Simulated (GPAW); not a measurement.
# HfTe2 (P-3m1) in GPAW: settings compared, part 2 of 3

GPAW 26.7.0.

## 4. Single point, PBE

The input, run.py:

```python
from ase.dft.bandgap import bandgap
from ase.io import read, write
from ase.units import GPa
from gpaw import GPAW, PW

atoms = read('HfTe2.xyz')

calc = GPAW(mode=PW(600),
            xc='PBE',
            kpts={'size': (8, 8, 4), 'gamma': True},
            occupations={'name': 'methfessel-paxton', 'order': 0, 'width': 0.028999999999999998},
            nbands=24,
            convergence={'density': 1e-05, 'energy': 1e-05},
            maxiter=150,
            txt='gpaw.txt')
atoms.calc = calc
energy = atoms.get_potential_energy()
forces = atoms.get_forces()
stress = atoms.get_stress()
calc.write('gs.gpw')
write('result.traj', atoms)
print(f'Energy: {energy:.6f} eV')
print('Forces (eV/A):')
print(forces.round(4))
print('Stress (GPa):', (stress / GPa).round(3))
print('Fermi level:', round(calc.get_fermi_level(), 4), 'eV')
print(f'Gap: {bandgap(calc)[0]:.4f} eV, direct: {bandgap(calc, direct=True)[0]:.4f} eV')
```

The input, HfTe2.xyz:

```xyz
3
Lattice="3.9924001523 0.0000000000 0.0000000000 -1.9962000762 3.4575199540 0.0000000000 0.0000000000 0.0000000000 7.0323627100" Properties=species:S:1:pos:R:3 pbc="T T T"
Hf     0.0000000000      0.0000000000      0.0000000000
Te     1.9962000763      1.1525066512      5.2932548408
Te    -0.0000000002      2.3050133028      1.7391078692
```

Potentials or basis: GPAW PAW data sets (gpaw-data 1.2.1), pw.

Command:

```bash
$ OMP_NUM_THREADS=1 python run.py
```

gpaw.txt:

```text
__  _  _
 | _ |_)|_||  |
 |__||  | ||/\| - 26.7.0

Input parameters:
  mode=PW(ecut=600.0),
  convergence={'density': 1e-05, 'energy': 1e-05},
  kpts=MonkhorstPack(size=(8, 8, 4), gamma=True),
  maxiter=150,
  nbands=24,
  occupations=Occupations(name='methfessel-paxton', order=0, width=0.028999999999999998),
  xc=XC(name='PBE')

Diagonalizing LCAO Hamiltonian
Converting LCAO to pw mode

             Te

         Te

       Hf

Atoms  # Å, Bohr magnetons
|   | symbol |         x |        y |        z |    initial magnetic moments |
|---|--------|-----------|----------|----------|-----------------------------|
| 0 |     Hf |  0.000000 | 0.000000 | 0.000000 | ( 0.0000,  0.0000,  0.0000) |
| 1 |     Te |  1.996200 | 1.152507 | 5.293255 | ( 0.0000,  0.0000,  0.0000) |
| 2 |     Te | -0.000000 | 2.305013 | 1.739108 | ( 0.0000,  0.0000,  0.0000) |

Unit cell  # Å
| periodic |         x |        y |        z |  lengths |     angles |
|----------|-----------|----------|----------|----------|------------|
|      yes |  3.992400 | 0.000000 | 0.000000 | 3.992400 |  90.000000 |
|      yes | -1.996200 | 3.457520 | 0.000000 | 3.992400 |  90.000000 |
|      yes |  0.000000 | 0.000000 | 7.032363 | 7.032363 | 120.000000 |

Number of symmetries: 12
Symmetry operations  # r_c * U_cc + t_c -> r_c
|    | kind |            matrix            |
|----|------|------------------------------|
|  0 |  σ   |  1, 1, 0,  0,-1, 0,  0, 0, 1 |
|  1 |  S6  |  1, 1, 0, -1, 0, 0,  0, 0,-1 |
|  2 |  E   |  1, 0, 0,  0, 1, 0,  0, 0, 1 |
|  3 |  C2  |  1, 0, 0, -1,-1, 0,  0, 0,-1 |
|  4 |  C2  |  0, 1, 0,  1, 0, 0,  0, 0,-1 |
|  5 |  C3  |  0, 1, 0, -1,-1, 0,  0, 0, 1 |
|  6 |  S6  |  0,-1, 0,  1, 1, 0,  0, 0,-1 |
|  7 |  σ   |  0,-1, 0, -1, 0, 0,  0, 0, 1 |
|  8 |  σ   | -1, 0, 0,  1, 1, 0,  0, 0, 1 |
|  9 |  i   | -1, 0, 0,  0,-1, 0,  0, 0,-1 |
| 10 |  C3  | -1,-1, 0,  1, 0, 0,  0, 0, 1 |
| 11 |  C2  | -1,-1, 0,  0, 1, 0,  0, 0,-1 |

BZ-sampling:
  Number of BZ points: 256
  Number of IBZ points: 35

  Monkhorst-Pack size: [8, 8, 4]
  Monkhorst-Pack shift: [0.0625, 0.0625, 0.125]

K-points  # in reciprocal-cell coordinates
|     |                                coordinates |     weight |
|-----|--------------------------------------------|------------|
|   0 | (  0.00000000,   0.00000000,   0.00000000) | 0.00390625 |
|   1 | (  0.00000000,   0.00000000,   0.25000000) | 0.00781250 |
|   2 | (  0.00000000,   0.00000000,   0.50000000) | 0.00390625 |
|   3 | (  0.12500000,   0.00000000,  -0.25000000) | 0.02343750 |
|   4 | (  0.12500000,   0.00000000,   0.00000000) | 0.02343750 |
|   5 | (  0.12500000,   0.00000000,   0.25000000) | 0.02343750 |
|   6 | (  0.12500000,   0.00000000,   0.50000000) | 0.02343750 |
|   7 | (  0.25000000,  -0.12500000,   0.00000000) | 0.02343750 |
|   8 | (  0.25000000,  -0.12500000,   0.25000000) | 0.04687500 |
|   9 | (  0.25000000,  -0.12500000,   0.50000000) | 0.02343750 |
| ... |                                            |            |
|  34 | (  0.50000000,   0.50000000,   0.50000000) | 0.01171875 |

Plane wave coefficients: 3258
Cutoff: 600.0 eV

Spin-components: 1 (collinear spins)
Bands:           24
Projectors:      16
Spin-degeneracy: 2
Datatype:        complex128

Parallelization:
  kpt:    1
  domain: 1
  band:   1

Density:
  Valence electrons: 24.0
  Components: 1
  Grid points: [24 24 40]
  Charge: 0.0  # |e|

Potential:
  Grid points: [24 24 40]

species:
  Hf:
    name:    Hafnium
    Z:       72.0
    valence: 12
    core:    60
    charge:  0.0  # [|e|]
    compensation charges:
      type: gauss
      rc: 0.41  # [Å]
      lmax: 2
    cutoffs:
      filter: 2.36  # [Å]
      core: 4.02  # [Å]
    projectors
    | kind |    occ | energy [eV] | rcut [Å] |
    |------|--------|-------------|----------|
    |   5s |  2.000 |     -66.831 |    1.397 |
    |   6s |  2.000 |      -5.097 |    1.397 |
    |   5p |  6.000 |     -35.599 |    1.307 |
    |   6p |  0.000 |      -1.401 |    1.307 |
    |   5d |  2.000 |      -2.699 |    1.334 |
    |    d |        |      24.513 |    1.334 |

    Using partial waves for Hf as LCAO basis

  Te:
    name:    Tellurium
    Z:       52.0
    valence: 6
    core:    46
    charge:  0.0  # [|e|]
    compensation charges:
      type: gauss
      rc: 0.36  # [Å]
      lmax: 2
    cutoffs:
      filter: 2.09  # [Å]
      core: 3.17  # [Å]
    projectors
    | kind |    occ | energy [eV] | rcut [Å] |
    |------|--------|-------------|----------|
    |   5s |  2.000 |     -15.089 |    1.180 |
    |   5p |  4.000 |      -5.955 |    1.196 |
    |    s |        |      12.123 |    1.180 |
    |    p |        |      21.256 |    1.196 |
    |    d |        |       0.000 |    1.238 |

    Using partial waves for Te as LCAO basis

Reference energy: -779467.482143  # eV

eigensolver:
  PPCG
  Converge bands: occupied
  niter=2

density mixing:
  MSR1-Mixer
  Pratt-step length: 0.05
  Maximum mixing coefficient: 0.75
  Old densities: 10
  SVD Regularization: 0.005
  Good broyden scale: 1.0
  Trust region scale: 1.0
  Backstep threshold: 4.0
  History deletion threshold: 6.0
  Fourier metric: weight=20.0, sigma=0.015

occupation numbers:
  Methfessel-Paxton:
    width: 0.0290  # eV
    order: 0

poisson solver:
  ecut: 4800.0  # eV

xc functional:
  name: PBE with 2 nearest neighbor stencil

convergence criteria:
- Maximum integral of absolute [dens]ity change: 1e-05 electrons / valence electron
- Maximum [total energy] change in last 3 cyles: 1e-05 eV / valence electron
- Maximum integral of absolute [eigenst]ate change: 4e-08 eV^2 / valence electron
maximum number of iterations: 150

SCF iterations
|iter     | |      energy | eigst |  dens |
|---------|-|-------------|-------|-------|
|iter:   1| |  -16.655942 | -0.25 |       |
|iter:   2| |  -16.589627 | -2.24 | -1.14 |
|iter:   3| |  -16.419182 | -1.92 | -1.18 |
|iter:   4| |  -16.418248 | -2.75 | -1.59 |
|iter:   5| |  -16.419549 | -3.72 | -1.93 |
|iter:   6| |  -16.417526 | -3.94 | -2.16 |
|iter:   7| |  -16.417538 | -5.42 | -3.12 |
|iter:   8| |  -16.417539c| -6.64 | -3.77 |
|iter:   9| |  -16.417539c| -7.90c| -4.35 |
|iter:  10| |  -16.417539c| -8.63c| -5.25c|

Converged in 10 steps
Energy contributions relative to reference atoms: (reference = -779467.482143)

Energy contributions:
  Kinetic:          24.417957
  Coulomb:         -25.700505
  Zero:             -0.120124
  External:          0.000000
  Xc:              -15.014395
  Entropy:          -0.000943
  Spinorbit:         0.000000
  ----------------------------
  Free energy:     -16.418010
  Extrapolated:    -16.417539

dipole moment: (-7.248312, -12.554446, -25.534897)  # |e|*Ang

Fermi level: 5.815
Eigenvalues  # (at kpt = [0.000, 0.000, 0.000])
| band index |      eig [eV] | occ [0-2] |
|------------|---------------|-----------|
|          0 |       -57.104 |     2.000 |
|        ... |               |           |
|          2 |       -25.885 |     2.000 |
|          3 |       -25.884 |     2.000 |
|          4 |        -6.274 |     2.000 |
|          5 |        -5.000 |     2.000 |
|          6 |         0.843 |     2.000 |
|          7 |         3.569 |     2.000 |
[... 8 lines left out ...]
|         16 |         9.759 |     0.000 |
|         17 |         9.937 |     0.000 |
|        ... |               |           |
|         23 |        16.562 |     0.000 |

No gap
No difference between direct/indirect transitions

Forces  # eV/Ang
|        x |        y |        z |
|----------|----------|----------|
|  0.00000 |  0.00000 |  0.00000 |  # Hf   0
|  0.00000 | -0.00000 | -0.20356 |  # Te   1
| -0.00000 |  0.00000 |  0.20356 |  # Te   2

Stress tensor  # eV/Ang^3
|         x |         y |         z |
|-----------|-----------|-----------|
| -0.000622 | -0.000000 |  0.000000 |
| -0.000000 | -0.000622 | -0.000000 |
|  0.000000 | -0.000000 | -0.008325 |

# Writing to gs.gpw (mode='')
```

Wall time 42 s (1 thread of Intel Xeon Platinum 8175M at 2.50GHz (Skylake/Cascade Lake), shared host); peak memory 0.23 GiB.

Results:

```
Free energy            : -16.4180 eV
Pressure               : 0.5 GPa
Largest force          : 0.204 eV/Å
Band gap on the k mesh : none (metal or under the smearing width)
```

Forces on the atoms (eV/Å):
```
Hf   0.000  0.000  0.000
Te   0.000  0.000 -0.204
Te   0.000  0.000  0.204
```

Levels at points of the mesh, in eV from the Fermi level:
| k point | band 10 | band 11 | band 12 | band 13 | band 14 | band 15 |
| --- | --- | --- | --- | --- | --- | --- |
| (0.00, 0.00, 0.00) | -0.28 | 0.25 | 0.25 | 0.82 | 0.83 | 0.83 |
| (0.00, 0.00, 0.50) | -2.21 | 0.12 | 0.12 | 0.82 | 0.82 | 1.29 |
| (0.50, 0.50, 0.00) | -2.38 | -2.25 | -1.33 | 0.08 | 2.28 | 2.29 |
| (0.50, 0.50, 0.50) | -2.38 | -1.39 | -1.11 | -0.12 | 2.27 | 2.31 |

Caveat: this functional lacks dispersion, which binds the layers, so the pressure and a relaxed spacing across them are unreliable.

## 5. Single point, PBE

run.py: that of step 4 with these lines changed.

```diff
@@ -5,3 +5,3 @@
 
-atoms = read('HfTe2.xyz')
+atoms = read('POSCAR')
 
@@ -10,3 +10,3 @@
             kpts={'size': (8, 8, 4), 'gamma': True},
-            occupations={'name': 'methfessel-paxton', 'order': 0, 'width': 0.028999999999999998},
+            occupations={'name': 'methfessel-paxton', 'order': 0, 'width': 0.03},
             nbands=24,
```

The input, POSCAR:

```
HfTe2
1.0
    3.9924001523      0.0000000000      0.0000000000
   -1.9962000762      3.4575199540      0.0000000000
    0.0000000000      0.0000000000      7.0323627100
Hf Te
1 2
Direct
    0.0000000000      0.0000000000      0.0000000000
    0.6666666667      0.3333333333      0.7526993500
    0.3333333333      0.6666666667      0.2473006500
```

Command:

```bash
$ OMP_NUM_THREADS=1 python run.py
```

Wall time 43 s (1 thread of Intel Xeon Platinum 8175M at 2.50GHz (Skylake/Cascade Lake), shared host); peak memory 0.23 GiB.

It converged, with:

```
Free energy            : -16.4180 eV
Pressure               : 0.5 GPa
Largest force          : 0.204 eV/Å
Band gap on the k mesh : none (metal or under the smearing width)
```

Forces on the atoms (eV/Å):
```
Hf   0.000  0.000  0.000
Te   0.000  0.000 -0.204
Te   0.000  0.000  0.204
```

Stress tensor (GPa, compression positive):
```
0.10 0.00 0.00
0.00 0.10 0.00
0.00 0.00 1.33
```

Levels at points of the mesh, in eV from the Fermi level:
| k point | band 9 | band 10 | band 11 | band 12 | band 13 | band 14 | band 15 | band 16 |
| --- | --- | --- | --- | --- | --- | --- | --- | --- |
| (0.00, 0.00, 0.00) | -2.25 | -0.28 | 0.25 | 0.25 | 0.82 | 0.83 | 0.83 | 3.94 |
| (0.00, 0.00, 0.50) | -2.21 | -2.21 | 0.12 | 0.12 | 0.82 | 0.82 | 1.29 | 4.26 |
| (0.50, 0.50, 0.00) | -2.65 | -2.38 | -2.25 | -1.33 | 0.08 | 2.28 | 2.30 | 3.38 |
| (0.50, 0.50, 0.50) | -2.62 | -2.38 | -1.39 | -1.11 | -0.12 | 2.27 | 2.31 | 3.75 |

Caveat: this functional lacks dispersion, which binds the layers, so the pressure and a relaxed spacing across them are unreliable. The run has no spin-orbit coupling, so splittings on Hf, Te are missing.

(Part 2 of 3 ends here.)
